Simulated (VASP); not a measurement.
# GaP (P1) in VASP: settings compared, part 2 of 2

VASP 6.6.1. Earlier steps stand in the parts before.

## 3. Relaxation of the atoms, PBE+MBD-FI (all atoms moved at random, sigma 0.02 Å a component)

INCAR reads:

```
  PREC = Accurate
  ENCUT = 520
  EDIFF = 1E-6
  ISMEAR = -1
  SIGMA = 0.1
  LREAL = F
  LASPH = T
  NELM = 60
  ALGO = Normal
  ISIF = 2
  LWAVE = F
  LCHARG = F
  GGA = PE
  IVDW = 263
  IBRION = 2
  NSW = 40
  EDIFFG = -0.005
```

KPOINTS reads:

```
Automatic mesh
0
Gamma
  5 3 3
```

POSCAR reads:

```
GaP
1.0
   -1.9430151800      3.3654010000      0.0000000000
   -5.8290455300     -3.3654010000      0.0000000000
    1.9430151800      1.1218003300      6.4308101000
Ga P
4 4
Cartesian
   -5.8196712791     -1.0928566406      1.9744310464
   -3.9001125330      2.2191496925      1.9398336096
    0.0225727463      2.2443462802      4.4728930524
   -1.9723785055     -1.1039263881      4.4914071617
   -3.8896946867     -0.0048305850      1.1103129969
   -1.9424622945      3.3653192763      1.1087397635
   -1.9363223238      1.1009393428      5.3154295604
   -5.8211284821      1.1244613083      5.3101932090
```

Potentials or basis: VASP PAW PBE potentials, release 64 (Ga_d, P).

Started as:

```console
> cat potpaw_PBE.64/Ga_d/POTCAR potpaw_PBE.64/P/POTCAR > POTCAR
> mpirun -np 1 vasp_std > vasp.out
```

OUTCAR:

```text
PREC = Accurate
   ENCUT = 520
   EDIFF = 1E-6
   ISMEAR = -1
   LREAL = F
   LASPH = T
   NELM = 60
   ISIF = 2
   GGA = PE
   IVDW = 263
   IBRION = 2
   NSW = 40
   EDIFFG = -0.005
  IVDW = 263

 ion  position               nearest neighbor table
   1  0.505  0.932  0.307-   5 2.38   6 2.40   6 2.43   3 2.50
   2  0.996  0.438  0.302-   5 2.37   5 2.39   6 2.42   4 2.55
   3  0.497  0.062  0.696-   8 2.38   8 2.40   7 2.42   1 2.50
   4  0.008  0.569  0.698-   7 2.35   8 2.37   7 2.44   2 2.55
   5  0.499  0.558  0.173-   7 2.23   2 2.37   1 2.38   2 2.39
   6  1.000  0.057  0.172-   8 2.23   1 2.40   2 2.42   1 2.43
   7  0.494  0.443  0.827-   5 2.23   4 2.35   3 2.42   4 2.44
   8  1.000  0.941  0.826-   6 2.23   4 2.37   3 2.38   3 2.40

  LATTYP: Found a simple monoclinic cell.
 ALAT       =     6.7308020088
 B/A-ratio  =     0.5773502689
 C/A-ratio  =     1.0119078902
[... 341 lines left out ...]

[... ionic steps 4 to 16 ...]

--------------------------------------- Ionic step       17  -------------------------------------------

 number of electron      71.9999986 magnetization

------------------------ aborting loop because EDIFF is reached ----------------------------------------
[... 87 lines left out ...]
--------------------------------------- Ionic step       19  -------------------------------------------

 number of electron      71.9999986 magnetization

 Free energy of the ion-electron system (eV)
  ---------------------------------------------------
  ext. energy  EPLUGINS =         0.00000000
  ---------------------------------------------------
  free energy    TOTEN  =       -35.42022986 eV

  energy without entropy =      -35.41840585  energy(sigma->0) =      -35.41931785

 E-fermi :   5.0667     XC(G=0):  -9.6644

 val. band max:        4.6273631752   @ k =   0.0000   0.0000   0.0000
 cond. band min:       5.4456265967   @ k =   0.0000   0.0000   0.0000
 fundamental gap:      0.8182634215
 Fermi energy:         5.0666680862

 k-point     1 :       0.0000    0.0000    0.0000
  band No.  band energies     occupation
      1     -10.1449      2.00000
      2     -10.1292      2.00000
      3     -10.0860      2.00000
      4     -10.0715      2.00000
      5     -10.0178      2.00000
      6     -10.0177      2.00000
[... 1086 lines left out ...]
  FREE ENERGIE OF THE ION-ELECTRON SYSTEM (eV)
  ---------------------------------------------------
  free  energy   TOTEN  =       -37.5184539416 eV

  energy  without entropy=      -37.5166299312  energy(sigma->0) =      -37.51754194

 reached required accuracy - stopping structural energy minimisation
```

OSZICAR:

```text
N       E                     dE             d eps       ncg     rms          rms(c)
DAV:   1     0.626182930315E+03    0.62618E+03   -0.33251E+04  2072   0.244E+03
DAV:   2     0.675334667003E+02   -0.55865E+03   -0.54435E+03  2098   0.612E+02
DAV:   3    -0.291947893154E+02   -0.96728E+02   -0.93642E+02  2251   0.179E+02
DAV:   4    -0.357968925511E+02   -0.66021E+01   -0.65543E+01  2577   0.459E+01
[... 108 lines left out ...]
  18 F= -.37518446E+02 E0= -.37517533E+02  d E =-.786528E-05
       N       E                     dE             d eps       ncg     rms          rms(c)
DAV:   1    -0.354202229626E+02    0.11123E-05   -0.23529E-03  2246   0.243E-01    0.816E-03
DAV:   2    -0.354202297486E+02   -0.67860E-05   -0.73977E-05  2852   0.544E-02    0.370E-03
DAV:   3    -0.354202298579E+02   -0.10929E-06   -0.28342E-06  1716   0.171E-02
  19 F= -.37518454E+02 E0= -.37517542E+02  d E =-.748512E-05
```

CONTCAR:

```text
GaP
   1.00000000000000
    -1.9430151800000000    3.3654009999999999    0.0000000000000000
    -5.8290455300000001   -3.3654009999999999    0.0000000000000000
     1.9430151800000000    1.1218003299999999    6.4308101000000004
  Ga              P
     4     4
Direct
     0.5004106830085914    0.9354337550596582    0.3066853957874004
     0.9997752059714934    0.4356548907728410    0.3062872342003924
     0.4998856498027396    0.0643390385101195    0.6937104681118069
     0.9999417816529190    0.5645739142675625    0.6933246405611455
     0.4998123424791159    0.5574657493313356    0.1718086992089770
     0.0003352739194717    0.0576550266743726    0.1725090401332967
     0.4999152263447500    0.4423529851978868    0.8274857499655691
     0.9999238368470456    0.9425246501911279    0.8281887720158652

  0.00000000E+00  0.00000000E+00  0.00000000E+00
  0.00000000E+00  0.00000000E+00  0.00000000E+00
  0.00000000E+00  0.00000000E+00  0.00000000E+00
  0.00000000E+00  0.00000000E+00  0.00000000E+00
  0.00000000E+00  0.00000000E+00  0.00000000E+00
  0.00000000E+00  0.00000000E+00  0.00000000E+00
  0.00000000E+00  0.00000000E+00  0.00000000E+00
  0.00000000E+00  0.00000000E+00  0.00000000E+00
```

It took 19 min on 1 thread of Intel Xeon 6975P-C (Granite Rapids), shared host; peak memory 0.35 GiB.

Results:

```
Free energy                  : -37.5185 eV
Energy gained by relaxing    : 5.5 meV/atom
Ionic steps                  : 19
Pressure after relaxing      : -2.0 GPa
Largest force after relaxing : 0.003 eV/Å
Band gap on the k mesh       : 0.82 eV
Hirshfeld charges            : Ga +0.08, +0.09; P -0.08, -0.09 e
Dispersion energy per atom   : -0.262 eV
```

Forces in eV/Å, atoms in the order of the input:
```
Ga   0.001  0.000  0.000
Ga   0.000  0.000  0.002
Ga   0.000  0.000 -0.002
Ga   0.000 -0.001 -0.002
P   -0.001  0.001  0.002
P    0.001  0.000 -0.003
P    0.000  0.000  0.003
P   -0.001  0.000 -0.002
```

Stress tensor (GPa, compression positive):
```
-2.09 -0.10 -0.09
-0.10 -1.97 -0.05
-0.09 -0.05 -1.86
```

The path:
```
step  energy change (eV)  largest force (eV/Å)  pressure (GPa)
   1              0.0000                0.7091           -1.88
   2             -0.0406                0.1474           -1.92
   3             -0.0413                0.1465           -1.92
   4             -0.0436                0.0271           -1.97
   5             -0.0437                0.0326           -1.99
   6             -0.0437                0.0347           -1.98
   7             -0.0438                0.0175           -1.98
   8             -0.0438                0.0203           -1.98
   9             -0.0439                0.0143           -1.96
  10             -0.0441                0.0163           -1.97
  11             -0.0441                0.0175           -1.97
  12             -0.0442                0.0084           -1.98
  13             -0.0442                0.0086           -1.97
  14             -0.0442                0.0066           -1.97
  15             -0.0442                0.0078           -1.97
  16             -0.0442                0.0070           -1.97
  17             -0.0442                0.0056           -1.98
  18             -0.0442                0.0064           -1.97
  19             -0.0442                0.0031           -1.97
```

Final structure:
```xyz
8
Lattice="-1.9430 3.3654 0.0000 -5.8290 -3.3654 0.0000 1.9430 1.1218 6.4308" Properties=species:S:1:pos:R:3 pbc="T T T"
Ga   -5.8291   -1.1200    1.9722
Ga   -3.8869    2.2421    1.9697
Ga    0.0016    2.2440    4.4611
Ga   -3.8867    2.2430    4.4586
P    -3.8868   -0.0013    1.1049
P    -0.0015    0.0006    1.1094
P    -1.9420    1.1220    5.3214
P    -5.8277    1.1222    5.3259
```

Levels at points of the mesh, in eV from the valence-band top:
```
           k point  band 33  band 34  band 35  band 36  band 37  band 38  band 39  band 40
(0.00, 0.00, 0.00)    -0.51    -0.27    -0.01     0.00     0.82     1.13     1.49     1.51
```

Caveat: an odd mesh through Γ misses points on the zone boundary, where band edges often lie.
